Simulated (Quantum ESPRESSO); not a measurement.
# Mn3Si (Fm-3m) in Quantum ESPRESSO: notebook, part 2 of 2

Quantum ESPRESSO 7.5. Earlier steps stand in the parts before.

## (3) Single point, LDA, collinear spin, ferromagnetic start, 11.01 Å³/atom

Input file pw.in:

```
&CONTROL
  calculation = 'scf'
  prefix = 'pwscf'
  outdir = './tmp'
  pseudo_dir = './pseudo'
  tstress = .true.
  disk_io = 'nowf'
/
&SYSTEM
  ibrav = 0
  nat = 4
  ntyp = 2
  ecutwfc = 45
  ecutrho = 360
  nbnd = 37
  occupations = 'smearing'
  smearing = 'fd'
  degauss = 0.00367493
  nspin = 2
  starting_magnetization(1) = 0.2667
  starting_magnetization(2) = 0
/
&ELECTRONS
  conv_thr = 8d-10
  electron_maxstep = 120
  mixing_beta = 0.3
/
ATOMIC_SPECIES
Mn    54.9380 mn_lda_v1.5.uspp.F.UPF
Si    28.0850 si_lda_v1.uspp.F.UPF
CELL_PARAMETERS angstrom
   0.0000000000    2.8025958570    2.8025958570
   2.8025958570    0.0000000000    2.8025958570
   2.8025958570    2.8025958570    0.0000000000
ATOMIC_POSITIONS crystal
Mn     0.7500000000    0.7500000000    0.7500000000
Mn     0.2500000000    0.2500000000    0.2500000000
Mn     0.5000000000    0.5000000000    0.5000000000
Si     0.0000000000    0.0000000000    0.0000000000
K_POINTS automatic
8 8 8 0 0 0
```

Potentials or basis: GBRV 1.5 LDA.

Command:

```bash
OMP_NUM_THREADS=1 mpirun -n 2 pw.x -nk 2 -in pw.in > pw.out
```

pw.out:

```text
This program is part of the open-source Quantum ESPRESSO suite
     for quantum simulation of materials; please cite
         "P. Giannozzi et al., J. Phys.:Condens. Matter 21 395502 (2009);
         "P. Giannozzi et al., J. Phys.:Condens. Matter 29 465901 (2017);
         "P. Giannozzi et al., J. Chem. Phys. 152 154105 (2020);
     in publications or presentations arising from this work. More details at

     Message from routine setup:
     using ibrav=0 with symmetry is DISCOURAGED, use correct ibrav instead

     K-points division:     npool     =       2
     Subspace diagonalization in iterative solution of the eigenvalue problem:
     a serial algorithm will be used

     G-vector sticks info
     --------------------
     sticks:   dense  smooth     PW     G-vecs:    dense   smooth      PW
     Sum        1393     685    211                34327    12039    2085

     Using Slab Decomposition

     bravais-lattice index     =            0
     lattice parameter (alat)  =       7.4899  a.u.
     unit-cell volume          =     297.1037 (a.u.)^3
     number of atoms/cell      =            4
     number of atomic types    =            2
     number of electrons       =        49.00
     number of Kohn-Sham states=           37
     kinetic-energy cutoff     =      45.0000  Ry
     charge density cutoff     =     360.0000  Ry
     scf convergence threshold =      8.0E-10
     mixing beta               =       0.3000
     number of iterations used =            8  plain     mixing
     Exchange-correlation= SLA  PZ   NOGX NOGC
                           (   1   1   0   0   0   0   0)

     celldm(1)=   7.489871  celldm(2)=   0.000000  celldm(3)=   0.000000
     celldm(4)=   0.000000  celldm(5)=   0.000000  celldm(6)=   0.000000

     crystal axes: (cart. coord. in units of alat)
               a(1) = (   0.000000   0.707107   0.707107 )
               a(2) = (   0.707107   0.000000   0.707107 )
               a(3) = (   0.707107   0.707107   0.000000 )

     reciprocal axes: (cart. coord. in units 2 pi/alat)
               b(1) = ( -0.707107  0.707107  0.707107 )
               b(2) = (  0.707107 -0.707107  0.707107 )
[... 404 lines left out ...]
   -29.1983 -29.0714 -29.0714 -29.0714   6.6869  13.9296  13.9296  14.0723
    14.0723  14.0723  15.3659  15.3659  15.3659  18.0714  18.0714  18.5984
    18.5984  18.5984  19.2944  19.2944  22.0044  22.9981  22.9981  22.9981
    24.3127  24.3127  24.3127  27.9840  27.9840
[... 203 lines left out ...]
   -61.6612 -59.9658 -59.9626 -30.8194 -30.8045 -30.8044 -29.2067 -29.1732
   -29.1281 -29.1263 -29.0895 -29.0731   9.2292  12.2607  12.8761  13.8653
    14.5787  15.2591  15.6776  15.7611  16.6227  16.8589  16.9092  17.4339
    17.6840  17.7213  18.7131  18.9195  19.2242  19.8577  20.0862  24.1722
    25.7729  26.5003  27.6652  28.7718  29.2715

          k =-0.7071 0.1768-0.0000 (  1520 PWs)   bands (ev):

   -61.6608 -59.9689 -59.9599 -30.8236 -30.8175 -30.7896 -29.2247 -29.1729
   -29.1560 -29.0934 -29.0783 -29.0695   9.3551  12.0425  13.3636  14.0049
    14.7750  15.3902  15.4199  15.5818  16.3420  16.5956  17.1685  17.4406
    17.6674  18.1584  18.2828  18.6483  19.2325  19.4369  19.7136  23.9016
    24.7696  27.8118  28.6338  30.6624  30.9288

          k =-0.7071 0.3536 0.0000 (  1540 PWs)   bands (ev):

   -61.6608 -59.9644 -59.9644 -30.8238 -30.8033 -30.8033 -29.2197 -29.1779
   -29.1251 -29.1251 -29.0740 -29.0738   9.4223  12.6393  12.6393  13.7751
    14.5992  15.4775  15.5577  15.5577  16.7299  16.7299  16.7744  17.6653
    17.6698  17.9114  18.3383  18.3383  19.4301  19.6456  19.6456  25.0879
    25.9155  26.4918  26.4918  30.7371  31.2801

 ------ SPIN DOWN ----------

          k = 0.0000 0.0000 0.0000 (  1459 PWs)   bands (ev):

   -60.4742 -60.4286 -59.3914 -29.6632 -29.6632 -29.6632 -29.5927 -29.5927
   -29.5927 -28.5685 -28.5685 -28.5685   6.7429  13.9158  13.9158  13.9158
    14.3298  14.3298  16.4048  16.4048  16.4048  18.2751  18.2751  18.2751
    18.9405  18.9405  19.4406  19.4406  22.2417  22.8182  22.8182  22.8182
    24.8281  24.8281  24.8281  28.1671  28.1671
[... 203 lines left out ...]
   -60.4493 -60.4450 -59.4002 -29.7307 -29.6835 -29.6424 -29.6395 -29.5640
   -29.5449 -28.5693 -28.5670 -28.5452   9.2797  12.4059  12.9684  14.1994
    14.7711  15.7690  16.0032  16.1996  16.6488  16.7355  16.9201  17.3234
    18.7953  19.0370  19.1358  19.3080  19.4813  19.9674  20.0528  24.2042
    25.8930  26.5678  27.7925  28.7514  29.4781

          k =-0.7071 0.1768-0.0000 (  1520 PWs)   bands (ev):

   -60.4512 -60.4424 -59.4010 -29.7432 -29.7120 -29.6878 -29.5774 -29.5460
   -29.5374 -28.5950 -28.5481 -28.5399   9.4364  12.0596  13.5832  14.1352
    15.0512  15.6926  15.7526  16.0611  16.2447  17.0149  17.2972  17.8030
    18.3803  18.8151  19.1199  19.2217  19.3019  19.4019  19.6469  23.8104
    25.0238  28.0761  28.6680  30.6161  30.9775

          k =-0.7071 0.3536 0.0000 (  1540 PWs)   bands (ev):

   -60.4468 -60.4468 -59.4010 -29.7472 -29.6836 -29.6464 -29.6464 -29.5417
   -29.5417 -28.5701 -28.5701 -28.5402   9.4916  12.7224  12.7224  14.0175
    14.8842  15.8346  15.8346  16.2041  16.5908  16.5908  17.2054  17.4879
    18.9094  18.9094  18.9936  19.0446  19.3350  19.3350  19.8377  25.1133
    26.0645  26.6216  26.6216  30.6447  31.3855

     the Fermi energy is    17.9757 ev

!    total energy              =    -643.31336206 Ry
     estimated scf accuracy    <          6.3E-10 Ry
     smearing contrib. (-TS)   =      -0.00285262 Ry
     internal energy E=F+TS    =    -643.31050944 Ry

     The total energy is F=E-TS. E is the sum of the following terms:
     one-electron contribution =    -289.62650232 Ry
     hartree contribution      =     173.65975582 Ry
     xc contribution           =     -83.29435338 Ry
     ewald contribution        =    -444.04940956 Ry

     total magnetization       =     1.19 Bohr mag/cell
     absolute magnetization    =     3.09 Bohr mag/cell

     convergence has been achieved in  30 iterations

     Computing stress (Cartesian axis) and pressure

          total   stress  (Ry/bohr**3)                   (kbar)     P=     -137.13
  -0.00093221   0.00000000   0.00000000         -137.13        0.00        0.00
   0.00000000  -0.00093221   0.00000000            0.00     -137.13        0.00
   0.00000000   0.00000000  -0.00093221            0.00        0.00     -137.13

=------------------------------------------------------------------------------=
   JOB DONE.
=------------------------------------------------------------------------------=
```

It took 69 s on 2 MPI ranks of Arm Neoverse V2, shared host; peak memory 0.28 GiB.

Results:

```yaml
Free_energy: -8752.7242 eV
Pressure: -13.7 GPa
Band_gap_on_the_k_mesh: none (metal or under the smearing width)
Net_moment: 1.19 μB per cell
Absolute_moment: 3.09 μB per cell
Site_moments: Mn -0.45, +2.00; Si +0.03 μB
Valence_electrons_inside_the_program's_atomic_spheres: Mn 13.36, 13.28; Si 2.09
```

## (4) Single point, LDA, collinear spin, ferromagnetic start, 11.24 Å³/atom

Changes to pw.in since step 3:

```diff
@@ -31,5 +31,5 @@
 CELL_PARAMETERS angstrom
-   0.0000000000    2.8025958570    2.8025958570
-   2.8025958570    0.0000000000    2.8025958570
-   2.8025958570    2.8025958570    0.0000000000
+   0.0000000000    2.8223330979    2.8223330979
+   2.8223330979    0.0000000000    2.8223330979
+   2.8223330979    2.8223330979    0.0000000000
 ATOMIC_POSITIONS crystal
```

Command:

```bash
OMP_NUM_THREADS=1 mpirun -n 2 pw.x -nk 2 -in pw.in > pw.out
```

Run time: 1.9 min. Hardware: 2 MPI ranks of Arm Neoverse V2, shared host; peak memory 0.28 GiB.

Results (log left out):

```
Free energy                                           : -8752.6350 eV
Pressure                                              : -17.3 GPa
Band gap on the k mesh                                : none (metal or under the smearing width)
Net moment                                            : 1.11 μB per cell
Absolute moment                                       : 3.47 μB per cell
Site moments                                          : Mn -0.55, +2.14; Si +0.03 μB
Valence electrons inside the program's atomic spheres : Mn 13.37, 13.30; Si 2.11
```

## (5) Single point, LDA, collinear spin, ferromagnetic start, 11.47 Å³/atom

Changes to pw.in since step 4:

```diff
@@ -31,5 +31,5 @@
 CELL_PARAMETERS angstrom
-   0.0000000000    2.8223330979    2.8223330979
-   2.8223330979    0.0000000000    2.8223330979
-   2.8223330979    2.8223330979    0.0000000000
+   0.0000000000    2.8417980792    2.8417980792
+   2.8417980792    0.0000000000    2.8417980792
+   2.8417980792    2.8417980792    0.0000000000
 ATOMIC_POSITIONS crystal
```

Command:

```bash
OMP_NUM_THREADS=1 mpirun -n 2 pw.x -nk 2 -in pw.in > pw.out
```

Wall time 2 min (2 MPI ranks of Arm Neoverse V2, shared host); peak memory 0.28 GiB.

Results (log left out):

| Property | Result |
| --- | --- |
| Free energy | -8752.5257 eV |
| Pressure | -20.5 GPa |
| Band gap on the k mesh | none (metal or under the smearing width) |
| Net moment | 1.06 μB per cell |
| Absolute moment | 3.79 μB per cell |
| Site moments | Mn -0.64, +2.27; Si +0.03 μB |
| Valence electrons inside the program's atomic spheres | Mn 13.39, 13.31; Si 2.12 |

## (6) Single point, LDA, collinear spin, ferromagnetic start, 11.71 Å³/atom

Changes to pw.in since step 5:

```diff
@@ -31,5 +31,5 @@
 CELL_PARAMETERS angstrom
-   0.0000000000    2.8417980792    2.8417980792
-   2.8417980792    0.0000000000    2.8417980792
-   2.8417980792    2.8417980792    0.0000000000
+   0.0000000000    2.8610000000    2.8610000000
+   2.8610000000    0.0000000000    2.8610000000
+   2.8610000000    2.8610000000    0.0000000000
 ATOMIC_POSITIONS crystal
```

Potentials or basis: GBRV 1.5 LDA.

Command:

```bash
OMP_NUM_THREADS=1 mpirun -n 2 pw.x -nk 2 -in pw.in > pw.out
```

Wall time 2.8 min (2 MPI ranks of Arm Neoverse V2, shared host); peak memory 0.3 GiB.

Results (log left out):

```
Free energy                                           : -8752.3986 eV
Pressure                                              : -23.4 GPa
Band gap on the k mesh                                : none (metal or under the smearing width)
Net moment                                            : 1.04 μB per cell
Absolute moment                                       : 4.06 μB per cell
Site moments                                          : Mn -0.71, +2.38; Si +0.03 μB
Valence electrons inside the program's atomic spheres : Mn 13.40, 13.33; Si 2.14
```

## (7) Single point, LDA, collinear spin, ferromagnetic start, 11.94 Å³/atom

Changes to pw.in since step 6:

```diff
@@ -31,5 +31,5 @@
 CELL_PARAMETERS angstrom
-   0.0000000000    2.8610000000    2.8610000000
-   2.8610000000    0.0000000000    2.8610000000
-   2.8610000000    2.8610000000    0.0000000000
+   0.0000000000    2.8799475721    2.8799475721
+   2.8799475721    0.0000000000    2.8799475721
+   2.8799475721    2.8799475721    0.0000000000
 ATOMIC_POSITIONS crystal
```

Command:

```bash
OMP_NUM_THREADS=1 mpirun -n 2 pw.x -nk 2 -in pw.in > pw.out
```

Run time: 3.9 min. Hardware: 2 MPI ranks of Arm Neoverse V2, shared host; peak memory 0.3 GiB.

Results (log left out):

| Quantity | Value |
| --- | --- |
| Free energy | -8752.2555 eV |
| Pressure | -26.0 GPa |
| Band gap on the k mesh | none (metal or under the smearing width) |
| Net moment | 1.03 μB per cell |
| Absolute moment | 4.29 μB per cell |
| Site moments | Mn -0.77, +2.48; Si +0.04 μB |
| Valence electrons inside the program's atomic spheres | Mn 13.42, 13.35; Si 2.15 |

## (8) Single point, LDA, collinear spin, ferromagnetic start, 12.18 Å³/atom

Changes to pw.in since step 7:

```diff
@@ -31,5 +31,5 @@
 CELL_PARAMETERS angstrom
-   0.0000000000    2.8799475721    2.8799475721
-   2.8799475721    0.0000000000    2.8799475721
-   2.8799475721    2.8799475721    0.0000000000
+   0.0000000000    2.8986490543    2.8986490543
+   2.8986490543    0.0000000000    2.8986490543
+   2.8986490543    2.8986490543    0.0000000000
 ATOMIC_POSITIONS crystal
```

Command:

```bash
OMP_NUM_THREADS=1 mpirun -n 2 pw.x -nk 2 -in pw.in > pw.out
```

Run time: 2.7 min. Hardware: 2 MPI ranks of Arm Neoverse V2, shared host; peak memory 0.3 GiB.

It converged, with:

| Item | Value |
| --- | --- |
| Free energy | -8752.0982 eV |
| Pressure | -28.3 GPa |
| Band gap on the k mesh | none (metal or under the smearing width) |
| Net moment | 1.02 μB per cell |
| Absolute moment | 4.49 μB per cell |
| Site moments | Mn -0.82, +2.57; Si +0.04 μB |
| Valence electrons inside the program's atomic spheres | Mn 13.44, 13.36; Si 2.17 |

## (9) Single point, LDA, collinear spin, ferromagnetic start, 12.41 Å³/atom

Changes to pw.in since step 8:

```diff
@@ -31,5 +31,5 @@
 CELL_PARAMETERS angstrom
-   0.0000000000    2.8986490543    2.8986490543
-   2.8986490543    0.0000000000    2.8986490543
-   2.8986490543    2.8986490543    0.0000000000
+   0.0000000000    2.9171122849    2.9171122849
+   2.9171122849    0.0000000000    2.9171122849
+   2.9171122849    2.9171122849    0.0000000000
 ATOMIC_POSITIONS crystal
```

Potentials or basis: GBRV 1.5 LDA.

Command:

```bash
OMP_NUM_THREADS=1 mpirun -n 2 pw.x -nk 2 -in pw.in > pw.out
```

Wall time 3.2 min (2 MPI ranks of Arm Neoverse V2, shared host); peak memory 0.32 GiB.

Results (log left out):

```
Free energy                                           : -8751.9283 eV
Pressure                                              : -30.3 GPa
Band gap on the k mesh                                : none (metal or under the smearing width)
Net moment                                            : 1.01 μB per cell
Absolute moment                                       : 4.67 μB per cell
Site moments                                          : Mn -0.87, +2.65; Si +0.04 μB
Valence electrons inside the program's atomic spheres : Mn 13.45, 13.38; Si 2.18
```

Caveat: the cell as given lies far from equilibrium.

## (10) Equation of state, LDA, collinear spin, ferromagnetic start

This step only gathers the single runs of the series.

Results:

```yaml
Equilibrium_volume: "10.32 Å³/atom (rough: see the caveat)"
Bulk_modulus: 237 GPa (rough)
```

Energy against volume, from the lowest point:
| volume (Å³/atom) | energy (meV/atom) |
| --- | --- |
| 11.007 | 0.00 |
| 11.241 | 22.30 |
| 11.475 | 49.63 |
| 11.709 | 81.39 |
| 11.943 | 117.18 |
| 12.177 | 156.49 |
| 12.412 | 198.96 |

Caveat: the minimum lies near or beyond the end of the volumes run.
